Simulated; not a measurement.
Structure: a 4-atom cell of Sr2HN (R-3m) from a materials database, at its r2SCAN minimum. The symmetry is R-3m (No. 166, trigonal); conventional cell a = 3.806 Å, c = 18.934 Å, 19.79 Å³ an atom. Sr has 3 N at 2.58 Å and 3 H at 2.84 Å; H has 6 Sr at 2.84 Å; N has 6 Sr at 2.58 Å.

```cif
data_structure
_symmetry_space_group_name_H-M 'P 1'
_symmetry_Int_Tables_number 1
_cell_length_a 6.6829
_cell_length_b 6.6829
_cell_length_c 6.6829
_cell_angle_alpha 33.086
_cell_angle_beta 33.086
_cell_angle_gamma 33.086
_cell_volume 79.16
loop_
_atom_site_label
_atom_site_type_symbol
_atom_site_fract_x
_atom_site_fract_y
_atom_site_fract_z
_atom_site_occupancy
Sr1 Sr 0.76152 0.76152 0.76152 1
Sr2 Sr 0.23848 0.23848 0.23848 1
H1 H 0.00000 0.00000 0.00000 1
N1 N 0.50000 0.50000 0.50000 1
```

5 runs of a plane-wave code on this cell differ in the functional (and in the settings that go with it). Levels are in eV from each run's valence top; v1 is the last filled band, c1 the first empty one.

Run A, mean stress 0.0 GPa (compression positive):
```
point     v4     v3     v2     v1    c1    c2
    Γ  -3.72  -1.47  -0.21  -0.21  4.79  5.07
    T  -3.93  -0.68  -0.18  -0.18  2.61  5.20
   H₂  -2.76  -0.49  -0.37  -0.08  2.71  3.01
```

Run B, mean stress -0.3 GPa (compression positive):
```
point     v4     v3     v2     v1    c1    c2
    Γ  -3.87  -1.55  -0.19  -0.19  6.29  6.52
    T  -4.15  -0.63  -0.16  -0.16  3.85  6.74
   H₂  -2.76  -0.57  -0.41  -0.05  4.09  4.40
```

Run C, mean stress +0.7 GPa (compression positive):
```
point     v4     v3     v2     v1    c1    c2
    Γ  -3.51  -1.51  -0.21  -0.21  4.40  4.62
    T  -3.74  -0.66  -0.18  -0.18  2.21  4.79
   H₂  -2.51  -0.52  -0.39  -0.07  2.42  2.73
```

Run D, mean stress 0.0 GPa (compression positive):
```
point     v4     v3     v2     v1    c1    c2
    Γ  -3.78  -1.55  -0.20  -0.20  5.75  5.97
    T  -4.04  -0.64  -0.17  -0.17  3.37  6.18
   H₂  -2.70  -0.55  -0.40  -0.06  3.61  3.92
```

Run E, mean stress -3.4 GPa (compression positive):
```
point     v4     v3     v2     v1    c1    c2
    Γ  -3.42  -1.58  -0.23  -0.23  4.31  4.56
    T  -3.68  -0.66  -0.20  -0.20  2.08  4.72
   H₂  -2.36  -0.55  -0.41  -0.08  2.32  2.64
```

Q: Match the runs to LDA, PBE, r2SCAN, DDH-PBE0, PBE0.

A: A is r2SCAN, B is PBE0, C is PBE, D is DDH-PBE0, E is LDA. In order of the gap: LDA 1.72, PBE 1.84, r2SCAN 2.11, DDH-PBE0 2.96, PBE0 3.42 eV.

Calculated for a static, non-magnetic cell.

The program warns that its thresholds are loose for a hybrid's stress.

Time and hardware: 8 timed runs behind this (inputs of 4 atoms) needed 3.4 s to 3.2 min of wall time each (median 22 s), on 2 threads of Arm Neoverse V1. Among them: LDA single point, 3.4 s; PBE band structure, 4.8 s; r2SCAN single point, 8.8 s; PBE relaxation, 15 s; r2SCAN relaxation, 29 s; PBE0 single point, 2.9 min. Launch command: `dft run input.yaml --threads 2 --pin off --max-ram 2211MiB --backend cpu --events-out ev --progress --plain --runs-dir out`. Each time covers all that its run computed. The hosts were shared, and the program was a development build.
